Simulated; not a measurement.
Crystal: TePtSe.

```xyz
3
Lattice="3.9077 0.0000 0.0000 -1.9538 3.3841 0.0000 0.0000 0.0000 5.3424" Properties=species:S:1:pos:R:3 pbc="T T T"
Pt    0.0000    2.2561    5.3023
Te    0.0000    0.0000    1.3496
Se    1.9538    1.1280    4.0330
```

The cell comes from a database or a generator and needn't be the stable form of this composition.

Base run:

| Quantity | Value |
| --- | --- |
| Program | unnamed code |
| Functional | PBEsol |
| Potentials or basis | all-electron PAW datasets made for the crystal |
| Cutoff | 340 eV |
| Density cutoff | 1360 eV |
| k mesh | 8 × 8 × 5 |
| Occupations | fermi-dirac, width 0.05 eV |
| Spin | no spin polarisation |

Its results: pressure -2.4 GPa; largest force 0.107 eV/Å.

Question: The run is repeated on the same cell with these changes: functional from PBEsol to LDA; potentials or basis from all-electron PAW datasets made for the crystal to all-electron LAPW, scalar-relativistic; cutoff from 340 eV to 273 eV; density cutoff from 1360 eV to 1091 eV. What comes out?

Answer: Pressure -4.5 GPa; largest force 0.232 eV/Å.

Not every run made on this cell is shown here.

Of two timed runs behind this (inputs of 3 atoms), the shorter needed 17 s of wall time and the longer 36 s, on 2 threads of Arm Neoverse V2. Among them: LDA band structure, 36 s. The hosts were shared with other jobs. The program was a development build.
